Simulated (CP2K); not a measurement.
SiO2:

```xyz
9
Lattice="4.9166 0.0000 0.0000 -2.4583 4.2579 0.0000 0.0000 0.0000 5.4316" Properties=species:S:1:pos:R:3 pbc="T T T"
Si    2.3049    0.0000    3.6211
Si    1.3058    2.2618    0.0000
Si   -1.1524    1.9961    1.8105
O     3.2409    0.6154    2.4561
O     2.7632    2.4989    0.6455
O     1.3708    1.1435    4.2666
O     0.3049    1.7589    1.1650
O     0.7826    3.6424    4.7861
O    -1.0875    3.1144    2.9756
```

The cell comes from a database or a generator and needn't be the stable form of this composition.

Base run:

* Program: CP2K 2026.2
* Functional: vdW-DF-cx
* Potentials or basis: POTENTIAL_UZH Si GTH-PBE-q4, O GTH-PBE-q6; DZVP-MOLOPT-PBE-GTH basis
* Density cutoff: 11565 eV
* k mesh: 5 × 5 × 4
* Occupations: fermi-dirac, width 0.05 eV
* Spin: no spin polarisation

Its results: band gap on the k mesh 6.54 eV, indirect (least direct gap 6.85 eV); pressure 4.2 GPa; largest force 0.418 eV/Å.

Problem. After a change of settings the same cell gave: band gap on the k mesh 7.04 eV, indirect (least direct gap 7.35 eV); pressure 0.7 GPa; largest force 0.310 eV/Å. Which change was it?
A. functional from vdW-DF-cx to LDA
B. functional from vdW-DF-cx to PBEsol
C. functional from vdW-DF-cx to BLYP
D. functional from vdW-DF-cx to SCAN

Solution. D.

Caveats: the potentials were made for another functional, which shifts forces and pressure; an odd mesh through Γ misses points on the zone boundary, where band edges often lie; the basis of atomic orbitals isn't converged, which shifts pressures, moduli and gaps.

Runs at the PBE level aren't shown here.

Run times: 6 timed runs behind this (inputs of 9 atoms) needed 1.7 to 4.8 min of wall time each (median 2 min), on one thread of Intel Xeon 6975P-C (Granite Rapids). Among them: LDA single point, 1.7 min; PBEsol single point, 1.9 min; vdW-DF-cx single point, 2 min; BLYP single point, 2.2 min; SCAN single point, 4.8 min. Launch command: `OMP_NUM_THREADS=1 cp2k.psmp -i sio2_scf.inp -o sio2_scf.out`. The times give a sense of scale, and aren't a controlled comparison. The hosts were shared with other jobs.
